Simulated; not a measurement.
Defect calculation, host SiO$_{2}$

These are results of DFT PBE, scalar-relativistic, plane waves, PAW, not measurements. (420 eV cutoff, 2×2×2 k-mesh, shifted by half a step, Gaussian smearing of 0.01 eV, collinear spin)

Host crystal, relaxed:

```xyz
9
Lattice="5.0184 0.0000 0.0000 -2.5092 4.3461 0.0000 0.0000 0.0000 5.5095" Properties=species:S:1:pos:R:3 pbc="T T T"
Si   -1.1954    2.0706    1.8365
Si    1.3138    2.2755    0.0000
Si    2.3909    0.0000    3.6730
O    -1.0720    3.2333    2.9695
O     0.8269    3.6578    4.8060
O     0.2451    1.8010    1.1330
O     1.4372    1.1128    4.3765
O     2.7543    2.5450    0.7035
O     3.3362    0.6883    2.5400
```

Supercell of 27 atoms, rows in host cell vectors: -1 0 1; 0 -1 1; 1 1 1. Atoms relax at the host's cell from a start displaced at random by 0.05 Å near the defect, so other minima may exist. The cell is small, so energies carry finite-size errors of tenths of an eV. The host's Kohn–Sham gap is 5.68 eV. Atoms are taken from and returned to the elements' standard states. Charged cells are corrected for image charges with the computed static dielectric tensor (mean 4.6) and aligned with the host's potential at far atoms (alignment terms reach 0.31 eV). No band-filling term is added, and the Fermi level counts from the host's valence band top.

The defect is a foreign atom on a Si site at (0.000, 0.476, 0.333) of the host cell.

```json
{"charge": "+1", "E_f at the valence band top (eV)": "3.75", "over the neutral state (eV)": "-1.33", "moment (μB)": "2.00", "largest move (Å)": "0.12", "atoms near the site": "4 O at 1.70 Å"}
{"charge": "0", "E_f at the valence band top (eV)": "5.08", "over the neutral state (eV)": "0.00", "moment (μB)": "3.00", "largest move (Å)": "0.37", "atoms near the site": "1 O at 1.75 Å, 1 O at 1.76 Å, 1 O at 1.77 Å, 1 O at 1.78 Å"}
{"charge": "-1", "E_f at the valence band top (eV)": "8.09", "over the neutral state (eV)": "3.01", "moment (μB)": "4.00", "largest move (Å)": "0.55", "atoms near the site": "1 O at 1.82 Å, 2 O at 1.84 Å, 1 O at 1.86 Å"}
```

Among the charges computed the stable one is +1 at the valence band top, changing to 0 at 1.33 eV, changing to -1 at 3.01 eV.

Which element is it? Judge by the nearest distance in charge 0 and covalent radii.
A. Ca
B. Mn
C. Zr
D. Nb
E. F

B. The nearest neighbour is O at 1.75 Å, and the summed covalent radii with O are 2.42 Å for Ca, 1.23 Å for F, 2.05 Å for Mn, 2.30 Å for Nb, 2.41 Å for Zr, so Mn fits best. Bonds can miss such sums by a tenth of an ångström or more.

Cost: 7 of the runs behind this (inputs of 2 to 29 atoms) took 1.4 s to 3.4 min of wall time each (median 96 s), on 1 to 10 threads of various Arm Neoverse and Intel Xeon processors (where recorded). For example: PBE single point, 2.4 s on 4 threads; PBE relaxation (3 runs), 2.6 to 3.4 min each on 4 threads. Launch command of the longest: `dft run input.yaml --threads 4 --pin off --max-ram 10240MiB --backend cpu --events-out ev --progress --plain --runs-dir out`. The times give a sense of scale, and aren't a controlled comparison. Some machines were shared, so the times are rough. The program was a development build.
